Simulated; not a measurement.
A run of the program is set up as follows.

Contents of input.yaml:

```yaml
crystal:
  lattice:
    - [1.8426322155, 1.0638442056, 3.3262746275]
    - [-1.8426322155, 1.0638442056, 3.3262746275]
    - [0.0, -2.1276884113, 3.3262746275]
  atoms:
    - { symbol: As, position: [0.772523, 0.772523, 0.772523] }
    - { symbol: P, position: [0.227477, 0.227477, 0.227477] }
hamiltonian:
  xc: { exchange: pbe, correlation: pbe, exx: { coeff: 0.05, omega: 0.2 } }
  pseudopotentials: { kind: paw }
kpoints:
  mp_grid: { grid: [5, 5, 5] }
scf:
  occupations: { method: fermi_dirac, width: 0.05 }
output:
  forces: true
  stress: true
  eigenvalues: true
  write_density: true
  write_potential: true
  elf: true
  volumetric_format: npy
```

Potentials or basis: built-in PAW.

Run with:

```bash
$ dft run input.yaml --threads 2 --pin off --max-ram 5632MiB --backend cpu --events-out ev --progress --plain --runs-dir out
```

Task: What does it give for the pressure?

Result: -1.0 GPa.

Task: Predict the band gap on the k mesh.

Result: 0.35 eV, indirect (least direct gap 0.87 eV).

Task: Predict the largest force.

Result: 0.290 eV/Å.

Forces on the atoms (eV/Å):
```
As   0.000  0.000  0.290
P    0.000  0.000 -0.290
```

Caveat: odd divisions of the mesh miss points on the zone boundary, where band edges often lie, so the gap on the mesh can be too wide; the PAW data sets come from PBE, with cores solved anew for the run's functional, which leaves a small shift of forces and pressure; the thresholds are loose for stress. A k mesh can miss the band edges.

The run behind this (2 atoms in its input) took 26 s of wall time on 2 threads of Arm Neoverse N1, with a peak memory of 0.86 GiB. The host was shared, and the program was a development build.
